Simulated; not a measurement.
**Al2O3: how settings move the results**

An exercise on one series of results from a longer session: the logs are not shown, and one member is left open.

Program: an electronic-structure code. Level of theory: DFT PBE, scalar-relativistic, plane waves, PAW for the base; runs at other levels say so in their headings and inputs. These are calculated values, not measurements.

1 further run of the same task is left out (set aside as unsound or not needed).

### Starting point

The structure is trigonal, space group R3m (No. 160). Conventional cell: a = 3.002 Å, b = 3.002 Å, c = 17.300 Å, α = 90.00°, β = 90.00°, γ = 120.00°. Around Al (site symmetry 3m) lie 6 O at 1.96 to 1.98 Å. Al (site symmetry 3m) has 5 O at 1.73 to 1.96 Å as nearest neighbours. O (site symmetry 3m) has 3 Al at 1.73 Å as nearest neighbours. O (site symmetry 3m) is surrounded by 4 Al at 1.92 to 1.98 Å. O (site symmetry 3m) has 4 Al at 1.96 Å as nearest neighbours.

Coordinates:

```xyz
5
Lattice="1.5008 0.8665 5.7667 -1.5008 0.8665 5.7667 0.0000 -1.7330 5.7667" Properties=species:S:1:pos:R:3 pbc="T T T"
Al    0.0000    0.0000   13.9623
Al    0.0000    0.0000    5.3066
O     0.0000    0.0000   16.8128
O     0.0000    0.0000    7.2293
O     0.0000    0.0000    3.3475
```

Source of the structure: the Materials Project (structure only). It is taken as it stands there.

### The base run, which the others are set against

input.yaml reads:

```yaml
crystal:
  lattice:
    - [1.500843248, 0.8665122532, 5.76671378]
    - [-1.500843248, 0.8665122532, 5.76671378]
    - [0.0, -1.7330245065, 5.76671378]
  atoms:
    - { symbol: Al, position: [0.80706128, 0.80706128, 0.80706128] }
    - { symbol: Al, position: [0.30673961, 0.30673961, 0.30673961] }
    - { symbol: O, position: [0.97182741, 0.97182741, 0.97182741] }
    - { symbol: O, position: [0.41787587, 0.41787587, 0.41787587] }
    - { symbol: O, position: [0.19349481, 0.19349481, 0.19349481] }
basis:
  ecutwfc: 420
kpoints:
  mp_grid: { grid: [12, 12, 12] }
hamiltonian:
  xc: pbe
scf:
  occupations: { method: gaussian, width: 0.02 }
output:
  forces: true
  stress: true
  eigenvalues: true
  populations: true
  write_density: true
  write_potential: true
  elf: true
  volumetric_format: npy
```

It was run beforehand and gave: -556.8627 eV/atom at zero smearing, pressure 7.67 GPa, largest force 0.078 eV/Å, gap on the mesh 4.30 eV, in 6 SCF cycles and 16 s.

The first run:

input.yaml reads:

```yaml
crystal:
  lattice:
    - [1.500843248, 0.8665122532, 5.76671378]
    - [-1.500843248, 0.8665122532, 5.76671378]
    - [0.0, -1.7330245065, 5.76671378]
  atoms:
    - { symbol: Al, position: [0.80706128, 0.80706128, 0.80706128] }
    - { symbol: Al, position: [0.30673961, 0.30673961, 0.30673961] }
    - { symbol: O, position: [0.97182741, 0.97182741, 0.97182741] }
    - { symbol: O, position: [0.41787587, 0.41787587, 0.41787587] }
    - { symbol: O, position: [0.19349481, 0.19349481, 0.19349481] }
basis:
  ecutwfc: 420
kpoints:
  mp_grid: { grid: [12, 12, 12] }
hamiltonian:
  xc: lda
scf:
  occupations: { method: gaussian, width: 0.02 }
output:
  forces: true
  stress: true
  eigenvalues: true
  write_density: true
  write_potential: true
  elf: true
  volumetric_format: npy
```

Launch:

```console
> dft run input.yaml --threads 1 --pin off --max-ram 2560MiB --backend cpu --events-out ev --progress --plain --runs-dir out
```

Steps of the session up to this table: Functional set to LDA; Functional set to PBEsol; Functional: r2SCAN.

One of the session's tables, all rows but one given; the rest of the session is left out.

```
functional  gap on the mesh (eV)  largest force (eV/Å)
       PBE                  4.30                 0.078
       LDA                     ?                     ?
    PBEsol                  4.17                 0.061
    r2SCAN                  5.09                 0.023
```

**Question.** Estimate the row for LDA.

**Answer.** gap on the mesh (eV): 4.22; largest force (eV/Å): 0.019. In the column «gap on the mesh (eV)» it lies between PBEsol (4.17) and PBE (4.30).

Wall-clock times with 5 atoms in the input, where recorded: PBE single point, 6.6 s; PBEsol single point, 11 s; LDA single point, 22 s; r2SCAN single point, 29 s. They ran on one thread of AMD EPYC 9R45 (Zen 5) or Intel Xeon at 2.7 GHz. This isn't a like-for-like benchmark. The hosts were shared, and the program was a development build.
